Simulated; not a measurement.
# Fe2O3 (Hematite) (R-3c): a series of runs, part 2 of 2

The steps go on from the part before.

### 3 Relaxation of cell and atoms, PBE+D4, collinear spin, ferromagnetic start

Contents of input.yaml:

```yaml
crystal:
  lattice:
    - [2.519, 1.4543453281, 4.5906666667]
    - [-2.519, 1.4543453281, 4.5906666667]
    - [0.0, -2.9086906562, 4.5906666667]
  atoms:
    - { symbol: Fe, position: [0.3553, 0.3553, 0.3553], spin: 3.0 }
    - { symbol: Fe, position: [0.1447, 0.1447, 0.1447], spin: 3.0 }
    - { symbol: Fe, position: [0.6447, 0.6447, 0.6447], spin: 3.0 }
    - { symbol: Fe, position: [0.8553, 0.8553, 0.8553], spin: 3.0 }
    - { symbol: O, position: [0.5559, 0.25, 0.9441] }
    - { symbol: O, position: [0.25, 0.9441, 0.5559] }
    - { symbol: O, position: [0.9441, 0.5559, 0.25] }
    - { symbol: O, position: [0.4441, 0.75, 0.0559] }
    - { symbol: O, position: [0.75, 0.0559, 0.4441] }
    - { symbol: O, position: [0.0559, 0.4441, 0.75] }
hamiltonian:
  xc: pbe
  pseudopotentials: { kind: paw }
  dispersion: d4
magnetization:
  spin_polarized: true
kpoints:
  mp_grid: { grid: [7, 7, 7] }
scf:
  occupations: { method: fermi_dirac, width: 0.05 }
output:
  forces: true
  stress: true
  write_density: true
  write_potential: true
  elf: true
  volumetric_format: npy
relax:
  f_tol: 0.01
  max_steps: 40
  cell: { stress_tol: 0.05 }
```

Potentials or basis: built-in PAW.

On the command line:

```
$ dft run input.yaml --threads 4 --pin off --max-ram 11264MiB --backend cpu --events-out ev --progress --plain --runs-dir out
```

The log of the run:

```text
Warning: RAYON_NUM_THREADS=4 ignored (pool sized by the plan → 4); use --threads N
Engine: dft, x86_64-unknown-linux-gnu
Pseudopotentials: kind: paw
Pseudopotential: Fe, paw, valence charge 16, recommended cutoff 420 eV (normal), Fe.paw
Pseudopotential: O, paw, valence charge 6, recommended cutoff 420 eV (normal), O.paw
Functional definition: PBE
  parameter kappa = 0.804
  parameter beta = 0.06672455060314922
  exchange = pbe_x(kappa = kappa, mu = beta*pi^2/3)
  correlation = pbe_c(beta = beta)
Crystal: 10 atoms, lattice volume = 100.907 Å³
Basis set: ecut = 420 eV, 1947 PW (Γ), exchange–correlation on 80×80×80 points (8 copies of the dense FFT grid, shifted against one another)
Bands: 68, of which v1, the nominal top of the filled ones, is band 50 counted from 1 (49 counted from 0)
[... 276 lines left out ...]
--- Relaxed structure (10 steps of the walk, 8 accepted, 2 SCFs on fresh bases) ---
  F+E_penalty+E_count = -21326.08607017 eV   max|allowed force component| = 9.858e-4 eV/Å   (the final SCF, on the basis selected at the relaxed cell)
  cell:  # Å, volume = 86.0501 Å³
    - [2.3725334091780903, 1.369782802450351, 4.413020164925736]
    - [-2.3725334091780903, 1.369782802450351, 4.413020164925736]
    - [-3.895135786327085e-34, -2.7395656049007013, 4.413020164925736]
  atoms:
    - { symbol: Fe, position: [0.3455907028387041, 0.3455907028387041, 0.3455907028387041] }
    - { symbol: Fe, position: [0.15440929716129606, 0.15440929716129606, 0.15440929716129606] }
    - { symbol: Fe, position: [0.6544092971612963, 0.6544092971612963, 0.6544092971612963] }
    - { symbol: Fe, position: [0.845590702838704, 0.845590702838704, 0.845590702838704] }
    - { symbol: O, position: [0.5637240952109537, 0.25000000000000017, 0.9362759047890467] }
    - { symbol: O, position: [0.25000000000000017, 0.9362759047890465, 0.5637240952109538] }
    - { symbol: O, position: [0.9362759047890467, 0.5637240952109538, 0.2500000000000001] }
    - { symbol: O, position: [0.43627590478904643, 0.7500000000000001, 0.06372409521095374] }
    - { symbol: O, position: [0.75, 0.06372409521095362, 0.43627590478904643] }
    - { symbol: O, position: [0.06372409521095368, 0.43627590478904643, 0.75] }
```

rho_z.tsv:

```text
# z_ang	rho[e/angstrom^3]	rho_spin[e/angstrom^3]
# format = dft-planar-average/11
# lattice	2.372533409	1.369782802	4.413020165
# lattice	-2.372533409	1.369782802	4.413020165
# lattice	-0.000000000	-2.739565605	4.413020165
# sites	10
# site	26	0.000000000	0.000000000	4.575296221
# site	26	0.000000000	0.000000000	2.044234026
# site	26	0.000000000	0.000000000	8.663764273
# site	26	0.000000000	0.000000000	11.194826469
# site	8	0.744320897	-1.450363994	7.722785289
# site	8	-1.628212512	0.080581191	7.722785289
# site	8	0.883891615	1.369782802	7.722785289
# site	8	-0.744320897	1.450363994	5.516275206
# site	8	1.628212512	-0.080581191	5.516275206
# site	8	-0.883891615	-1.369782802	5.516275206
0.000000	8.266276e-1	2.018673e-2
0.144284	8.583225e-1	2.210611e-2
0.288568	9.513070e-1	2.829120e-2
0.432852	1.091564e0	3.903232e-2
0.577136	1.241666e0	5.225634e-2
0.721420	1.347735e0	6.270202e-2
[... 28 lines left out ...]
4.905656	9.513070e-1	2.829120e-2
5.049940	8.583225e-1	2.210611e-2
```

Run time: 3.5 min. Hardware: 4 threads of Intel Xeon at 2.70GHz, shared host; peak memory 0.86 GiB.

What came out:

```
Free energy                            : -21326.0861 eV
Relaxed volume                         : 8.61 Å³/atom
Relaxed cell                           : a = 5.194 Å, b = 5.194 Å, c = 5.194 Å, α = 54.36°, β = 54.36°, γ = 54.36°
Space group after relaxing (to 0.05 Å) : R-3c (No. 167)
Energy gained by relaxing              : 71.9 meV/atom
Ionic steps                            : 10
Pressure after relaxing                : 0.0 GPa
Band gap on the k mesh                 : none (metal or under the smearing width)
Net moment                             : 4.00 μB per cell
Absolute moment                        : 4.08 μB per cell
Site moments                           : Fe +0.86; O +0.03 μB
```

Step by step:
| step | energy change (eV) | largest force (eV/Å) | volume (Å³) |
| --- | --- | --- | --- |
| 1 | 0.0000 | 0.8256 | 100.91 |
| 2 | -0.1540 | 0.6805 | 99.29 |
| 3 | -0.1863 | 0.6311 | 93.52 |
| 4 | -0.7029 | 0.3620 | 84.11 |
| 5 | -0.7528 | 0.0328 | 86.45 |
| 6 | -0.7550 | 0.0128 | 86.31 |
| 7 | -0.7554 | 0.0005 | 86.26 |
| 8 | -0.7180 | 0.0015 | 86.26 |
| 9 | -0.7197 | 0.0010 | 86.05 |
| 10 | -0.7185 | 0.0010 | 86.05 |

Final structure:
```xyz
10
Lattice="2.3725 1.3698 4.4130 -2.3725 1.3698 4.4130 0.0000 -2.7396 4.4130" Properties=species:S:1:pos:R:3 pbc="T T T"
Fe    0.0000    0.0000    4.5753
Fe    0.0000    0.0000    2.0442
Fe    0.0000    0.0000    8.6638
Fe    0.0000    0.0000   11.1948
O     0.7443   -1.4504    7.7228
O    -1.6282    0.0806    7.7228
O     0.8839    1.3698    7.7228
O    -0.7443    1.4504    5.5163
O     1.6282   -0.0806    5.5163
O    -0.8839   -1.3698    5.5163
```

Caveat: the plane-wave basis is chosen anew once the cell has moved, so the energies of steps on either side of that aren't comparable; the pressure holds a Pulay correction of +1.0 GPa for the finite cutoff; the volume moved by -15 % from the deposited cell, more than functionals usually miss; semilocal functionals often make such compounds metallic where correlation or magnetic order opens a gap, which also shifts bond lengths; only a ferromagnetic start was run, and an antiferromagnetic order may lie lower in energy; pairwise dispersion overbinds metals, which lowers pressure and volume.

### 4 Single point, PBE, collinear spin, ferromagnetic start

input.yaml, as its differences from that of step 3:

```diff
@@ -19,3 +19,2 @@
   pseudopotentials: { kind: paw }
-  dispersion: d4
 magnetization:
@@ -25,3 +24,3 @@
 scf:
-  occupations: { method: fermi_dirac, width: 0.05 }
+  occupations: { method: gaussian, width: 0.012 }
 output:
@@ -29,9 +28,2 @@
   stress: true
-  write_density: true
-  write_potential: true
-  elf: true
-  volumetric_format: npy
-relax:
-  f_tol: 0.01
-  max_steps: 40
-  cell: { stress_tol: 0.05 }
+  eigenvalues: true
```

Potentials or basis: built-in PAW.

On the command line:

```
$ dft run input.yaml --threads 4 --pin off --max-ram 11264MiB --backend cpu --events-out ev --progress --plain --runs-dir out
```

The log of the run:

```text
[... 103 lines left out ...]
  k-point 2 ↑: bands = ["-78.4453", "-78.4432", "-78.4423", "-78.4405", "-44.5038", "-44.4992", "-44.4758", "-44.4758", "-44.4561", "-44.4559", "-44.4532", "-44.4485", "-44.4344", "-44.4319", "-44.4303", "-44.4275", "-8.3331", "-7.3509", "-7.0737", "-7.0728", "-7.0440", "-7.0064", "3.9769", "4.5053", "4.5763", "4.7920", "4.8721", "4.9592", "5.4788", "5.6033", "5.6138", "5.9301", "6.1576", "6.4160", "6.7882", "7.0883", "7.5084", "7.6161", "7.7630", "7.8114", "8.1513", "8.1654", "8.4793", "8.5656", "8.6472", "8.7029", "8.8345", "9.0042", "9.1242", "9.4302", "9.5373", "9.7952", "10.5598", "10.6049", "11.0031", "11.1868", "11.5855", "11.6097", "11.8247", "11.8931", "16.6704", "20.1657", "20.4766", "20.6490", "21.0449", "21.8998", "22.9770", "23.2689"]
  k-point 43 ↓: bands = ["-74.7394", "-74.7392", "-74.7350", "-74.7348", "-40.8823", "-40.8807", "-40.8759", "-40.8744", "-40.8508", "-40.8494", "-40.8472", "-40.8450", "-40.8125", "-40.8116", "-40.7865", "-40.7863", "-7.6307", "-7.5275", "-6.7778", "-6.7340", "-6.6796", "-6.6504", "5.2094", "5.2927", "5.5741", "5.6754", "6.0430", "6.1125", "6.1532", "6.3218", "6.5929", "6.6713", "6.8295", "6.8831", "7.9562", "8.0556", "8.2593", "8.3810", "8.5427", "8.7130", "11.4622", "11.4627", "11.5255", "11.5540", "11.7367", "11.8350", "11.8753", "11.9448", "11.9939", "12.0634", "12.2638", "12.3261", "13.1224", "13.2047", "13.3726", "13.4878", "13.7668", "13.9241", "14.1453", "14.2034", "18.5470", "18.8315", "22.1036", "22.3431", "22.7328", "23.1504", "23.3810", "23.9053"]
```

It took 51 s on 4 threads of Intel Xeon at 2.70GHz, shared host; peak memory 1.9 GiB.

What came out:

```
Free energy            : -21322.5268 eV
Pressure               : -4.2 GPa
Largest force          : 0.898 eV/Å
Band gap on the k mesh : none (metal or under the smearing width)
Net moment             : 14.04 μB per cell
Absolute moment        : 14.06 μB per cell
Site moments           : Fe +2.92; O +0.16 μB
```

Forces in eV/Å, atoms in the order of the input:
```
Fe   0.000  0.000 -0.898
Fe   0.000  0.000  0.898
Fe   0.000  0.000  0.898
Fe   0.000  0.000 -0.898
O    0.057  0.099  0.000
O    0.057 -0.099  0.000
O   -0.115  0.000  0.000
O   -0.057 -0.099  0.000
O   -0.057  0.099  0.000
O    0.115  0.000  0.000
```

Levels at points of the mesh, in eV from the Fermi level:
Spin up:
| k point | band 53 | band 54 | band 55 | band 56 | band 57 | band 58 | band 59 | band 60 | band 61 | band 62 |
| --- | --- | --- | --- | --- | --- | --- | --- | --- | --- | --- |
| (0.00, 0.00, 0.00) | -1.13 | -1.13 | -0.71 | -0.71 | 0.17 | 0.17 | 0.73 | 0.73 | 3.73 | 7.72 |
Spin down:
| k point | band 39 | band 40 | band 41 | band 42 | band 43 | band 44 | band 45 | band 46 | band 47 | band 48 |
| --- | --- | --- | --- | --- | --- | --- | --- | --- | --- | --- |
| (0.00, 0.00, 0.00) | -2.57 | -2.53 | -0.26 | -0.26 | -0.21 | 0.06 | 0.06 | 0.09 | 0.09 | 0.30 |

Caveat: the magnetic or orbital state may not be the lowest; the pressure holds a Pulay correction of +0.7 GPa for the finite cutoff; semilocal functionals often make such compounds metallic where correlation or magnetic order opens a gap, which also shifts bond lengths; only a ferromagnetic start was run, and an antiferromagnetic order may lie lower in energy. With open d or f shells a metallic result of PBE can be an artefact of self-interaction; +U or a hybrid may open a gap.
